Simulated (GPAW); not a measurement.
## TbMg in GPAW: convergence with k mesh

Crystal: TbMg.

```
Tb Mg
1.0
     3.77800    0.00000    0.00000
     0.00000    3.77800    0.00000
     0.00000    0.00000    3.77800
Tb Mg
1 1
Direct
  0.50000 0.50000 0.50000
  0.00000 0.00000 0.00000
```

- Program: GPAW 26.7.0
- Task: convergence study
- Functional: PBE
- Potentials or basis: GPAW PAW data sets (gpaw-data 1.2.1)
- Cutoff: 800 eV
- Basis: pw
- k mesh: 2 × 2 × 2
- Occupations: fermi-dirac, width 0.05 eV
- Spin: collinear spin, ferromagnetic start
- Starting moments: [6.0, 0.0] μB

These are the settings of the first run; the series varies k mesh, with any setting tied to it.

Hardware: 1 thread of Arm Neoverse V1, on a shared host.

| k mesh | energy less the tightest run, at zero smearing (meV/atom) | pressure (GPa) | largest site moment (μB) | SCF cycles | CPU time (s) | peak memory (GiB) |
| --- | --- | --- | --- | --- | --- | --- |
| 2 × 2 × 2 | -80.38 | 0.72 | 5.79 | 35 | 47 | 0.2 |
| 3 × 3 × 3 | -4.22 | 0.55 | 5.75 | 19 | 27 | 0.2 |
| 4 × 4 × 4 | 23.55 | 1.02 | 5.86 | 20 | 52 | 0.21 |
| 5 × 5 × 5 | 0.03 | 1.72 | 5.78 | 18 | 47 | 0.21 |
| 6 × 6 × 6 | -2.76 | 1.79 | 5.79 | 18 | 88 | 0.25 |
| 8 × 8 × 8 | -1.26 | 1.61 | 5.80 | 17 | 140 | 0.3 |
| 9 × 9 × 9 | 0.00 | 1.63 | 5.79 | 18 | 150 | 0.29 |

Against the tightest run, the pressure stays within 0.1 GPa from 8 × 8 × 8 on; the largest site moment stays within 0.02 μB from 5 × 5 × 5 on. Not settled before the last step: the energy (to 1 meV/atom). Meshes of other sizes hit other points, so gaps and Fermi surfaces needn't settle smoothly. The tightest run that finished is the yardstick and may itself not be fully converged.

Caveat, for the tightest run too: one-centre terms of the f shell are cut off; the magnetic or orbital state may not be the lowest; spin-orbit coupling is left out, which moves the levels of the heavy elements; without U or exact exchange the f levels are misplaced, which can close gaps and shift moments and volumes. The state reached can hang on the start; a lower one may exist.
